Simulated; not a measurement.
# SrH₄N₂: gradients before and after relaxing the atoms

Start: a structure deposited in the COD, atoms as given.

```cif
data_SrH4N2
_symmetry_space_group_name_H-M 'I4_1/amd:1'
_symmetry_Int_Tables_number 141
_cell_length_a 5.4510
_cell_length_b 5.4510
_cell_length_c 10.9100
_cell_angle_alpha 90.000
_cell_angle_beta 90.000
_cell_angle_gamma 90.000
loop_
_atom_site_label
_atom_site_type_symbol
_atom_site_symmetry_multiplicity
_atom_site_Wyckoff_symbol
_atom_site_fract_x
_atom_site_fract_y
_atom_site_fract_z
Sr Sr 4 a 0.0000 0.0000 0.0000
H H 16 h 0.0000 0.1600 0.7000
N N 8 e 0.0000 0.0000 0.2400
```

One atom of each set is listed; the run and its k-mesh use a cell of 14 atoms with edges of 6.68, 6.68, 6.68 Å.

Computed with an electronic-structure code: DFT, PBE, plane waves and PAW, scalar-relativistic, 420 eV cutoff, Γ-centred 7×7×7 k-points, Fermi–Dirac smearing 0.02 eV.

The largest force at the start is 2.0 eV/Å. Relaxing the ions at fixed cell moves them by 0.070 Å at most (atom 8, H) and 0.053 Å rms. End positions:

Sr (0.0000, 0.0000, 0.0000)
H (0.0000, 0.1484, 0.7028)
N (0.0000, 0.0000, 0.2388)

| site | moved (Å) | first shell before | first shell after | V_zz before (10²¹ V/m²) | η before |
| --- | --- | --- | --- | --- | --- |
| Sr | 0.000 | 6 N at 2.62–2.73 Å | 6 N at 2.61–2.73 Å | -2.93 | 0.00 |
| H | 0.070 | 1 N at 1.09 Å | 1 N at 1.03 Å | 2.52 | 0.11 |
| N | 0.013 | 2 H at 1.09 Å, angle 106° | 2 H at 1.03 Å, angle 104° | -8.40 | 0.78 |

**Question.** What are V_zz and η after the relaxation?

**Answer.** 

```tsv
site	V_zz after	η after	change of V_zz
Sr	-4.07	0.00	-1.14
H	3.68	0.09	+1.16
N	-7.40	0.81	+1.00
```

The largest change of V_zz is on H, from 2.52 to 3.68. In per cent, |V_zz| changes by +39 on Sr, +46 on H, -12 on N (all sites that start above 0.5). The bond to hydrogen gets shorter (H–N from 1.09 to 1.03 Å), and the gradient at hydrogen rises steeply with it.

Without spin–orbit coupling (the program notes it for Sr) the gradients can shift by some per cent, and by up to a factor of two, as the program warns.
Before: At this cell the principal stresses reach 5 GPa in size with PBE, which can matter for small gradients.

Time and hardware: of two timed runs behind this (inputs of 14 atoms), the shorter took 18 s of wall time and the longer 60 s, on one thread of Arm Neoverse V2. Launch command: `dft run input.yaml --threads 1 --pin off --max-ram 2560MiB --backend cpu --events-out ev --progress --plain --runs-dir out`. The hosts were shared, and the program was a development build.
